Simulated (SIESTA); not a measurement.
The system is Mn.

```
Mn
1.0
     2.48365    0.00000    0.00000
    -1.24182    2.15090    0.00000
     0.00000    0.00000    4.02620
Mn
2
Direct
  0.33333 0.66667 0.25000
  0.66667 0.33333 0.75000
```

This isn't the form of Mn at room conditions, which is a 58-atom cubic cell.

Base run:

```yaml
Program: SIESTA 5.4.2
Functional: PBE
Potentials_or_basis: PseudoDojo 0.4 standard (PBE files)
Basis: DZP (energy shift 0.003 Ry; two zetas on semicore shells)
Grid_cutoff: 800 Ry
Energy_shift: 0.003 Ry
k_mesh: 12 × 12 × 7
Occupations: fermi-dirac, width 0.05 eV
Spin: collinear spin, ferromagnetic start
Starting_moments: "[4.0, 4.0] μB"
Fixed_moment: 4 μB
```

Its results: pressure 27.8 GPa; site moments Mn +2.00 μB.

Task: The run is repeated on the same cell with these changes: fixed moment from 4 μB to 10 μB. What comes out?

Result: Pressure 176.8 GPa; site moments Mn +5.00 μB.

Caveats: the moment is held away from its start; short orbitals over semicore shells can move pressures by several GPa; the basis of atomic orbitals isn't converged, which shifts pressures, moduli and gaps; the total moment is fixed, so each spin has its own Fermi level; the pressure on the cell as given is tens of GPa (some runs).

Of two timed runs behind this (PBE single point; inputs of 2 atoms), the shorter needed 80 s of wall time and the longer 1.8 min, on one thread of AMD EPYC 9R45 (Zen 5). The hosts were shared with other jobs.
